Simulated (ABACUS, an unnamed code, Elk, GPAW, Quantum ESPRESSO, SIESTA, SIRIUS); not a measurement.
The bulk modulus of InP

**What was measured.** The bulk modulus of InP (F-43m) is reported as 71 GPa (a printed reference work). The runs below try to reproduce it.

It takes space group F-43m (No. 216, cubic). Conventional cell: a = 5.861 Å, b = 5.861 Å, c = 5.861 Å, α = 90.00°, β = 90.00°, γ = 90.00°. Around In (site symmetry -43m) lie 4 P at 2.54 Å. P (site symmetry -43m) is surrounded by 4 In at 2.54 Å.

| rung | level | program and potentials | cutoff (eV) | k mesh | smearing | core time | chip | bulk modulus (GPa) | miss | notes |
| --- | --- | --- | --- | --- | --- | --- | --- | --- | --- | --- |
| GGA | PBE | unnamed code, unnamed-code PAW (earlier soft set) | 420 | 8 × 8 × 8 | fermi-dirac 0.05 | 9.3 s | Intel Xeon | 59.7 | -15.9 % | - |
| GGA | AM05 | GPAW, PAW data sets generated for this functional | 600 | 6 × 6 × 6 | fermi-dirac 0.05 | - | Arm Neoverse V2 | 65.7 | -7.5 % | - |
| GGA + dispersion | revPBE+D3(zero damping) | GPAW, the program's PAW data sets (release 1.2.1) made for this functional | 600 | 6 × 6 × 6 | fermi-dirac 0.05 | - | Arm Neoverse V2 | 61.8 | -13.0 % | - |
| non-local van der Waals functional | optB88-vdW | GPAW, GPAW PAW data sets (gpaw-data 1.2.1) | 600 | 6 × 6 × 6 | fermi-dirac 0.05 | - | Arm Neoverse V2 | 60.6 | -14.6 % | potentials made for PBE |
| GGA + dispersion | PBE+D3(zero damping) | GPAW, GPAW PAW data sets (gpaw-data 1.2.1) | 600 | 6 × 6 × 6 | fermi-dirac 0.05 | - | Arm Neoverse V1 | 63.1 | -11.1 % | - |
| non-local van der Waals functional | vdW-DF-cx | GPAW, GPAW PAW data sets (gpaw-data 1.2.1) | 600 | 6 × 6 × 6 | fermi-dirac 0.05 | - | Arm Neoverse V1 | 65.5 | -7.7 % | potentials made for PBE |
| GGA + dispersion | BP86+D4 | GPAW, PAW data sets generated for this functional | 600 | 6 × 6 × 6 | fermi-dirac 0.05 | - | Arm Neoverse V1 | 69.7 | -1.8 % | - |
| GGA | PBE | Quantum ESPRESSO, PseudoDojo 0.5 SR PBE standard | 952 | 8 × 8 × 8 | fermi-dirac 0.05 | - | Intel Xeon 6975P-C Granite Rapids | 59.6 | -16.1 % | - |
| GGA | PBE | ABACUS, PseudoDojo NC SR 0.4.1 PBE standard, plane waves | 966 | 8 × 8 × 8 | fermi-dirac 0.05 | - | Intel Xeon Platinum 8488C Sapphire Rapids | 59.6 | -16.1 % | - |
| LDA | LDA | ABACUS, GBRV ultrasoft 1.5 LDA, plane waves | 544 | 6 × 6 × 6 | fermi-dirac 0.05 | - | Intel Xeon 6975P-C Granite Rapids | 70.1 | -1.3 % | fit through 4 volumes |
| GGA | RGE2 | Quantum ESPRESSO, PseudoDojo 0.4.1 SR PBE standard | 952 | 8 × 8 × 8 | fermi-dirac 0.05 | - | Arm Neoverse V1 | 63.4 | -10.7 % | potentials made for PBE |
| GGA | PBE | SIESTA, files PseudoDojo sr-pbe-0.4.1-standard, DZP (energy shift 0.003 Ry; two zetas on semicore shells) | - | 8 × 8 × 8 | fermi-dirac 0.05 | - | Arm Neoverse V2 | 61.9 | -12.8 % | atomic basis |
| LDA | LDA | SIRIUS, all-electron FP-LAPW, apw+lo standard | - | 8 × 8 × 8 | fermi-dirac 0.05 | - | Arm Neoverse V2 | 72.2 | +1.7 % | - |
| GGA | PW91 | ABACUS, GBRV ultrasoft 1.5 PBE, plane waves | 544 | 6 × 6 × 6 | fermi-dirac 0.05 | - | AMD EPYC 7R43 Zen 3 | 61.6 | -13.2 % | potentials made for PBE; fit through 4 volumes |
| GGA + dispersion | PBE+D4 | Elk, all-electron APW+lo, large basis | - | 6 × 6 × 6 | fermi-dirac 0.05 | - | Arm Neoverse N1 | 65.7 | -7.5 % | - |

Times are single runs on shared hosts, so they are rough; meshes, cutoffs and the tasks' sizes weigh on the time. Task: equation of state. All rows: no spin polarisation. Smearing widths are in eV. The cell comes from a database and isn't always the measured one. Meshes differ between rows, which moves values too. Meshes are those of the run's cell of 2 atoms unless a note names another. Misses use the values as printed. Runs on faulty files, with rough fits or with known faults for this quantity aren't shown. No row holds spin-orbit coupling.

By rung: LDA 70.1 to 72.2; GGA 59.6 to 65.7; GGA + dispersion 61.8 to 69.7; non-local van der Waals functional 60.6 to 65.5; GGA in atomic bases 61.9 (GPa). Measured: 71 GPa (a printed reference work). Closest, coarse meshes and atomic bases left aside, is LDA with ABACUS, GBRV ultrasoft 1.5 LDA, plane waves (-1.3 %), and PBE misses by -16.1 % to -15.9 % on plain settings. The runs are for a static lattice, while measurements hold temperature and zero-point motion.

The version of Quantum ESPRESSO was 7.5.
